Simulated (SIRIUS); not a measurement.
Wanted: the native input for a SIRIUS 7.10.0 run.

* Task: single point
* Functional: PBE
* Potentials or basis: SG15 1.2 PBE (norm-conserving)
* Cutoff: 1152 eV
* Density cutoff: 4606 eV
* k mesh: 5 × 5 × 5
* Occupations: fermi-dirac, width 0.05 eV
* Spin: no spin polarisation
* Libxc names: ["XC_GGA_X_PBE", "XC_GGA_C_PBE"]
* Energy tol: 1e-08 Ha
* Density tol: 1e-06
* Mixer: anderson
* Mixing beta: 0.7
* Max scf: 100
* Radial cutoff for the potentials' integrals: 6.5 bohr

Crystal: YN.

```
CELL_PARAMETERS angstrom
0.00000 2.64799 2.64799
2.64799 0.00000 2.64799
2.64799 2.64799 0.00000
ATOMIC_POSITIONS crystal
Y 0.95034 0.96928 0.02318
N 0.79966 0.78072 0.72682
```

The cell comes from a database or a generator and needn't be the stable form of this composition.

The cell isn't the ideal one: atom 2 moved 0.45 Å.

One way to write it, as run:

sirius.json

```json
{
  "control": {
    "processing_unit": "cpu",
    "verbosity": 2,
    "num_bands_to_print": 15,
    "print_forces": true,
    "print_stress": true
  },
  "parameters": {
    "electronic_structure_method": "pseudopotential",
    "xc_functionals": ["XC_GGA_X_PBE", "XC_GGA_C_PBE"],
    "gk_cutoff": 9.2,
    "pw_cutoff": 18.4,
    "ngridk": [5, 5, 5],
    "shiftk": [0, 0, 0],
    "smearing": "fermi_dirac",
    "smearing_width": 0.0018374661,
    "num_bands": 15,
    "num_mag_dims": 0,
    "num_dft_iter": 100,
    "energy_tol": 1e-08,
    "density_tol": 1e-06
  },
  "iterative_solver": {
    "type": "davidson",
    "min_tolerance": 1e-09,
    "tolerance_scale": [0.1, 0.25]
  },
  "mixer": {
    "type": "anderson",
    "beta": 0.7,
    "max_history": 8
  },
  "settings": {
    "tol_ne": 1e-10,
    "pseudo_grid_cutoff": 6.5
  },
  "unit_cell": {
    "lattice_vectors": [
      [0.0, 5.003981549926, 5.003981549926],
      [5.003981549926, 0.0, 5.003981549926],
      [5.003981549926, 5.003981549926, 0.0]
    ],
    "atom_coordinate_units": "lattice",
    "atom_types": ["Y", "N"],
    "atom_files": {
      "N": "N.json",
      "Y": "Y.json"
    },
    "atoms": {
      "Y": [
        [0.95033947, 0.96927646, 0.02317733]
      ],
      "N": [
        [0.79966053, 0.78072354, 0.72682267]
      ]
    }
  }
}
```

Potentials or basis: SG15 1.2 PBE (norm-conserving).

Command:

```sh
$ upf_to_json N_ONCV_PBE-1.2.upf
$ upf_to_json Y_ONCV_PBE-1.2.upf
$ OMP_NUM_THREADS=1 sirius.scf --input=sirius.json --output=out.json --task=0
```

Results of the run:

* Pressure: 9.1 GPa
* Largest force: 4.569 eV/Å
* Band gap on the k mesh: 1.83 eV

Caveat: an odd mesh through Γ misses points on the zone boundary, where band edges often lie; forces of over 1 eV/Å show positions far from the minimum, so gaps and moduli don't describe the material at rest.

It took 84 s on 1 thread of Arm Neoverse V2, with other jobs on the host, peak memory 0.41 GiB.
